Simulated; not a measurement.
## Bands of CaSi

```
CELL_PARAMETERS angstrom
2.29500 -5.39750 0.00000
2.29500 5.39750 0.00000
0.00000 0.00000 3.91000
ATOMIC_POSITIONS crystal
Ca 0.64000 0.36000 0.25000
Ca 0.36000 0.64000 0.75000
Si 0.93000 0.07000 0.25000
Si 0.07000 0.93000 0.75000
```

Atoms are numbered in the order listed.

Conventional cell: a = 4.590 Å, b = 10.795 Å, c = 3.910 Å, α = 90.00°, β = 90.00°, γ = 90.00°. Ca (atom 1) is surrounded by 7 Si at 3.11 to 3.23 Å. Around Si (atom 3) lie 2 Si at 2.47 Å.

The cell is COD entry 1537395, as deposited and not checked against the literature; nothing was relaxed.

The calculation used DFT, PBE, all-electron LAPW, scalar-relativistic.

The runs use a Γ-centred 9×9×9 k mesh, Fermi–Dirac smearing of 0.08 eV, basis error target 1 meV/atom, no spin polarisation.

Points in fractions of the reciprocal vectors of this cell: Γ (0, 0, 0), Y (-0.5, 0.5, 0), C0 (-0.295, 0.705, 0), Σ0 (0.295, 0.295, 0), Z (0, 0, 0.5), A0 (0.295, 0.295, 0.5), E0 (-0.295, 0.705, 0.5), T (-0.5, 0.5, 0.5). The path joins them by straight lines in the order Γ–Y–C0–Σ0–Γ–Z–A0–E0–T; legs that retrace an earlier one aren't tabulated. Energies are in eV from the Fermi level.

Question: Metal or insulator at this level of theory?

Answer: No gap opens: metallic or semimetallic.

Question: Tabulate bands 25 to 31, counted from the lowest band of the run, along the path.

Answer: 
| k (1/Å) | point | band 25 | band 26 | band 27 | band 28 | band 29 | band 30 | band 31 |
| --- | --- | --- | --- | --- | --- | --- | --- | --- |
| 0.00 | Γ | -2.60 | -2.26 | -1.67 | -0.19 | 0.82 | 0.87 | 2.79 |
| 0.15 |  | -2.36 | -2.24 | -1.68 | -0.16 | 0.68 | 0.94 | 2.73 |
| 0.29 |  | -2.21 | -1.82 | -1.69 | -0.15 | 0.50 | 1.15 | 2.60 |
| 0.44 |  | -2.19 | -1.71 | -1.24 | -0.21 | 0.37 | 1.50 | 2.34 |
| 0.58 | Y | -2.17 | -1.72 | -0.98 | -0.13 | 0.15 | 1.90 | 2.07 |
| 0.72 |  | -2.48 | -1.74 | -0.99 | 0.16 | 0.20 | 1.29 | 1.94 |
| 0.86 |  | -3.08 | -1.78 | -1.04 | 0.16 | 0.61 | 0.67 | 2.10 |
| 1.00 |  | -3.66 | -1.84 | -1.13 | -0.54 | 0.81 | 1.12 | 1.96 |
| 1.14 | C0 | -4.06 | -1.87 | -1.26 | -1.14 | 1.13 | 1.52 | 1.79 |
| 1.30 |  | -4.05 | -1.87 | -1.86 | -0.86 | 1.19 | 1.59 | 1.71 |
| 1.46 |  | -3.95 | -2.18 | -1.87 | -0.74 | 1.20 | 1.56 | 1.66 |
| 1.62 |  | -4.05 | -1.87 | -1.86 | -0.86 | 1.19 | 1.59 | 1.71 |
| 1.78 | Σ0 | -4.06 | -1.87 | -1.26 | -1.14 | 1.13 | 1.52 | 1.79 |
| 1.98 |  | -4.22 | -1.86 | -1.50 | -1.47 | 1.22 | 1.77 | 2.17 |
| 2.18 |  | -3.86 | -1.79 | -1.69 | -1.11 | 0.83 | 2.05 | 2.23 |
| 2.38 |  | -3.17 | -1.94 | -1.70 | -0.41 | 0.63 | 1.28 | 2.54 |
| 2.58 | Γ | -2.60 | -2.26 | -1.67 | -0.19 | 0.82 | 0.87 | 2.79 |
| 2.78 |  | -2.62 | -2.48 | -2.19 | 0.53 | 0.68 | 0.83 | 2.47 |
| 2.99 |  | -3.40 | -2.17 | -2.01 | -0.11 | 0.38 | 1.22 | 1.87 |
| 3.19 |  | -3.18 | -1.97 | -1.70 | -0.75 | -0.39 | 0.55 | 2.21 |
| 3.39 | Z | -2.50 | -2.50 | -1.28 | -1.28 | -0.18 | -0.18 | 2.71 |
| 3.59 |  | -2.49 | -2.49 | -1.48 | -1.48 | -0.06 | -0.06 | 2.73 |
| 3.79 |  | -2.52 | -2.52 | -1.85 | -1.85 | 0.24 | 0.24 | 2.59 |
| 3.99 |  | -2.64 | -2.64 | -2.07 | -2.07 | 0.51 | 0.51 | 2.74 |
| 4.20 | A0 | -2.90 | -2.90 | -2.00 | -2.00 | 0.71 | 0.71 | 2.88 |
| 4.35 |  | -2.81 | -2.81 | -2.01 | -2.01 | 0.51 | 0.51 | 3.23 |
| 4.51 |  | -2.77 | -2.77 | -1.98 | -1.98 | 0.36 | 0.36 | 3.26 |
| 4.67 |  | -2.81 | -2.81 | -2.01 | -2.01 | 0.51 | 0.51 | 3.23 |
| 4.83 | E0 | -2.90 | -2.90 | -2.00 | -2.00 | 0.71 | 0.71 | 2.88 |
| 4.97 |  | -3.09 | -3.09 | -1.79 | -1.79 | 0.95 | 0.95 | 2.32 |
| 5.11 |  | -3.26 | -3.26 | -1.51 | -1.51 | 1.31 | 1.31 | 1.78 |
| 5.25 |  | -3.37 | -3.37 | -1.21 | -1.21 | 1.32 | 1.32 | 1.83 |
| 5.39 | T | -3.40 | -3.40 | -1.07 | -1.07 | 1.13 | 1.13 | 2.41 |

Timing: the run behind this (4 atoms in its input) took 79 s of wall time on one thread (processor not recorded). Command: `dft run input.yaml --threads 1 --pin off --max-ram 3072MiB --backend cpu --events-out ev --progress --plain --runs-dir out`. The program was a development build.
